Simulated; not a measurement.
InP: computed properties

These are results of an electronic-structure code, DFT PBE, scalar-relativistic, plane waves, PAW, not measurements.

Plane waves to 420 eV, a k mesh through Γ of 12×12×6 on the computed 4-atom cell and Gaussian smearing (0.02 eV); no spin polarisation.

The structure is relaxed at this level of theory with its symmetry kept. This wurtzite form isn't the usual stable structure of the compound.

```yaml
crystal:
  lattice:
    - [4.20628, 0.00000, 0.00000]
    - [-2.10314, 3.64274, 0.00000]
    - [0.00000, 0.00000, 6.90505]
  atoms:
    - { symbol: In, position: [0.66667, 0.33333, 0.50017] }
    - { symbol: In, position: [0.33333, 0.66667, 0.00017] }
    - { symbol: P, position: [0.66667, 0.33333, 0.87483] }
    - { symbol: P, position: [0.33333, 0.66667, 0.37483] }
```

| Item | Value |
| --- | --- |
| Space group | P6_3mc (No. 186) |
| Volume per atom | 26.45 Å³ |
| Formation energy from the elements' standard states (uncorrected) | -0.239 eV/atom |
| Kohn–Sham band gap | 0.50 eV |
| Löwdin character of the top 1 eV of the valence band | P 3p 80 %, In 5p 17 % |
| Löwdin character of the lowest 1 eV of the conduction band | In 5s 36 %, P 3s 23 %, P 3p 23 %, In 5p 14 % |
| Bader charges (e) | In (2 in the cell) 0.89, P (2 in the cell) -0.89 |

Timing: 3 timed runs behind this took 5.6 to 79 s of wall time each, on one thread of AMD EPYC 9R14 (Zen 4), where recorded. For example: PBE single point, 79 s. Launch command of the longest: `dft run input.yaml --threads 1 --pin off --max-ram 2560MiB --backend cpu --events-out ev --progress --plain --runs-dir out`. Some hosts were shared with other jobs. The program was a development build.
